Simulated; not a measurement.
Ga under changes of volume

One of the cells (18.191 Å³/atom); the others are scaled copies at fixed shape and fractional positions:

```
Ga
1.0
     2.77842    0.00000    0.00000
     0.00000    3.28161    0.00000
    -1.34343    0.00000    3.99027
Ga
2
Direct
  0.13460 0.75000 0.77017
  0.86540 0.25000 0.22983
```

This isn't the form of Ga at room conditions, which is orthorhombic.

```yaml
Program: an electronic-structure code
Functional: r2SCAN
Potentials_or_basis: all-electron LAPW, scalar-relativistic
Cutoff: 251 eV (chosen from the basis error)
Basis_error_allowed: 0.001 eV/atom
k_mesh: 10 × 8 × 7
Occupations: fermi-dirac, width 0.05 eV
Spin: no spin polarisation
```

```csv
volume (Å³/atom),energy over the lowest point (meV/atom),pressure (GPa),largest force (eV/Å)
17.100,13.36,4.2,0.078
17.463,5.64,2.6,0.068
17.827,?,?,?
18.191,0.00,-0.1,0.054
18.555,1.46,-1.2,0.049
18.919,5.43,-2.3,0.043
19.283,11.59,-3.2,0.038
```

Q: What does the run at 17.827 Å³/atom give?

A: Energy over the lowest point 1.30 meV/atom; pressure 1.2 GPa; largest force 0.060 eV/Å.

Worked out: A Birch-Murnaghan fit of order 3 (a polynomial in V^(-2/3)) to the other rows has its minimum at 18.17 Å³/atom with B0 = V·E''(V) = 61 GPa and B' = 4.3 at fixed shape and positions, which overstates the stiffness. It gives 1.29 meV/atom at 17.827 Å³/atom, against the run's 1.30, and -dE/dV = 1.2 GPa, against 1.2.

Energies are extrapolated to zero smearing.

Timing: 7 timed runs behind this (r2SCAN single point; inputs of 2 atoms) took 30 to 32 s of wall time each (median 31 s), on one thread of Arm Neoverse V2. Launch command: `dft run input.yaml --threads 1 --pin off --max-ram 3072MiB --backend cpu --events-out ev --progress --plain --runs-dir out`. The hosts were shared, so the times are rough. The program was a development build.
